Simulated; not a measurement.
## Band alignment of van der Waals layers

Plane-wave DFT, PBE (D3 dispersion in the geometry where needed), scalar-relativistic PAW potentials, cutoff 420 eV, no spin-orbit coupling; no spin polarisation. Each layer was relaxed alone in vacuum; layers built from a prototype may never have been made or may have a lower form. Levels count down from the vacuum level.

| layer | valence top (eV) | conduction bottom (eV) |
| --- | --- | --- |
| SnS₂ (P-3m1 as a slab) | 6.77 | 5.19 |
| HfS₂ (P-3m1 as a slab, built from a prototype) | 6.34 | 5.13 |
| WSe₂ (P-6m2 as a slab) | 5.06 | 3.41 |
| ZrS₂ (P-3m1 as a slab) | 6.40 | 5.30 |

Line the vacuum levels up. What type is each pair, where do electrons and holes collect, and what gap is left across the pair?

```tsv
pair	type	electrons	holes	highest valence top to lowest conduction bottom (eV)
SnS₂ / HfS₂	II (staggered), close call	SnS₂	HfS₂	1.15
SnS₂ / WSe₂	III (broken)	SnS₂	WSe₂	-0.13
SnS₂ / ZrS₂	I (straddling)	ZrS₂	ZrS₂	1.10
HfS₂ / WSe₂	III (broken), close call	HfS₂	WSe₂	-0.07
HfS₂ / ZrS₂	II (staggered), close call	ZrS₂	HfS₂	1.04
WSe₂ / ZrS₂	III (broken)	ZrS₂	WSe₂	-0.24
```

Electrons fall to the conduction band that lies deepest under vacuum, holes rise to the shallowest valence band. Type II parts the carriers (detectors, tunnel transistors once the gap left is small), type I gathers them (emitters), and in type III charge moves over until a dipole builds up, so the rule fails there. It holds best for weak coupling; no stack was computed, and quasiparticle corrections widen the gap of a free layer by about 1 eV or more. That can turn type III into II. A close call has an offset or a gap across the pair under 0.1 eV in size, or puts a carrier in the layer whose edges move out most (as a rule the one with the wider gap) by a margin that the corrections can undo; such pairs can change type.

Spin-orbit coupling, left out, can lift the valence top by a tenth of an eV or more in selenides, tellurides and layers of other heavy elements.

Cost: about 3.8 core-minutes for the runs cited, on Intel Xeon 6975P-C (Granite Rapids), AMD EPYC 7R43 (Zen 3) (shared hosts).